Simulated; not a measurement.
# NiF2: two electronic states of one cell

An SCF can end in more than one state. Here NiF2, a database structure at a slightly changed volume, is run from each state found earlier: which lies lowest, and what else changes?

Method: DFT, r2SCAN, with U_eff = 5.69 eV on Ni d, plane waves, PAW.

### 1 The cell

It takes space group P4_2/mnm (No. 136, tetragonal). Conventional cell: a = 4.613 Å, b = 4.613 Å, c = 3.059 Å, α = 90.00°, β = 90.00°, γ = 90.00°. Around Ni (site symmetry mmm) lie 6 F at 1.98 to 2.00 Å. Around F (site symmetry m2m) lie 3 Ni at 1.98 to 2.00 Å.

The coordinates stand in the input below.

The states: A, Ni1 up, Ni2 down (collinear spin); B, Ni1 up, Ni2 up (collinear spin). Each run reads its own saved solution as saved_state.

### 2 State A: the run

The input, input.yaml:

```yaml
crystal:
  lattice:
    - [4.61334787, 0.0, 0.0]
    - [0.0, 4.61334787, 0.0]
    - [0.0, 0.0, 3.0594919]
  atoms:
    - { symbol: Ni, position: [0.0, 0.0, 0.0], spin: 2.0 }
    - { symbol: Ni, position: [0.5, 0.5, 0.5], spin: -2.0 }
    - { symbol: F, position: [0.30356, 0.30356, 0.0], spin: 0.0 }
    - { symbol: F, position: [0.19644, 0.80356, 0.5], spin: 0.0 }
    - { symbol: F, position: [0.69644, 0.69644, 0.0], spin: 0.0 }
    - { symbol: F, position: [0.80356, 0.19644, 0.5], spin: 0.0 }
kpoints:
  mp_grid: { grid: [5, 5, 8], shift: [0, 0, 0] }
  band_path:
    path:
      - [0.0, 0.0, 0.0]
      - [0.0, 0.5, 0.0]
      - [0.5, 0.5, 0.0]
      - [0.0, 0.0, 0.0]
      - [0.0, 0.0, 0.5]
      - [0.0, 0.5, 0.5]
      - [0.5, 0.5, 0.5]
      - [0.0, 0.0, 0.5]
      - [0.0, 0.5, 0.0]
      - [0.0, 0.5, 0.5]
      - [0.5, 0.5, 0.0]
    npoints: 6
magnetization:
  spin_polarized: true
scf:
  occupations: { method: fermi_dirac }
  lower_state_search: "off"
  max_iter: 200
hamiltonian:
  pseudopotentials: { kind: paw }
  xc: r2scan
  hubbard:
    projectors: all-electron-ortho-atomic
    sites: [{ species: Ni, l: d, u_eff: 5.69 }]
basis:
  ecutwfc: 500
  fft_grid_basis: typed
output:
  forces: true
  stress: true
  eigenvalues: true
  bader: true
  populations: true
  elf: true
  write_potential: true
  volumetric_format: npy
  dos:
    e_range: [-12, 8]
    de: 0.05
    projected: { site_lists: { F: [F], Ni: [Ni] } }
checkpoint:
  read: saved_state
```

### 4 Run from state B

input.yaml, as its differences from that of step 2:

```diff
@@ -7,3 +7,3 @@
     - { symbol: Ni, position: [0.0, 0.0, 0.0], spin: 2.0 }
-    - { symbol: Ni, position: [0.5, 0.5, 0.5], spin: -2.0 }
+    - { symbol: Ni, position: [0.5, 0.5, 0.5], spin: 2.0 }
     - { symbol: F, position: [0.30356, 0.30356, 0.0], spin: 0.0 }
@@ -14,16 +14,2 @@
   mp_grid: { grid: [5, 5, 8], shift: [0, 0, 0] }
-  band_path:
-    path:
-      - [0.0, 0.0, 0.0]
-      - [0.0, 0.5, 0.0]
-      - [0.5, 0.5, 0.0]
-      - [0.0, 0.0, 0.0]
-      - [0.0, 0.0, 0.5]
-      - [0.0, 0.5, 0.5]
-      - [0.5, 0.5, 0.5]
-      - [0.0, 0.0, 0.5]
-      - [0.0, 0.5, 0.0]
-      - [0.0, 0.5, 0.5]
-      - [0.5, 0.5, 0.0]
-    npoints: 6
 magnetization:
```

(Steps that only read results are left out.)

Q: Predict the outcome of this session. Wanted: for each run, free energy; largest site moment; size of the net moment; gap; pressure; largest force.

**Answer**, as computed:

| state | free energy (meV/atom) | largest site moment (μB) | size of the net moment (μB/cell) | gap (eV) | pressure (GPa) | largest force (eV/Å) | SCF cycles |
| --- | --- | --- | --- | --- | --- | --- | --- |
| A | 0.0 | 1.78 | 0.00 | 6.10 | 5.2 | 0.09 | 11 |
| B | 4.1 | 1.79 | 4.00 | 5.58 | 5.4 | 0.08 | 13 |

**Reading.** State A wins by 4.1 meV per atom over B. Gaps that take in a band path and gaps read on the mesh alone aren't sampled alike. Every run converged, so convergence alone does not show that a state is the lowest.

Keep in mind: gaps of Fe, Co and Ni magnets can come out low on these datasets.

Timing: of two timed runs behind this (inputs of 6 atoms), the shorter took 68 s of wall time and the longer 83 s, on one thread (processor not recorded). The program was a development build.
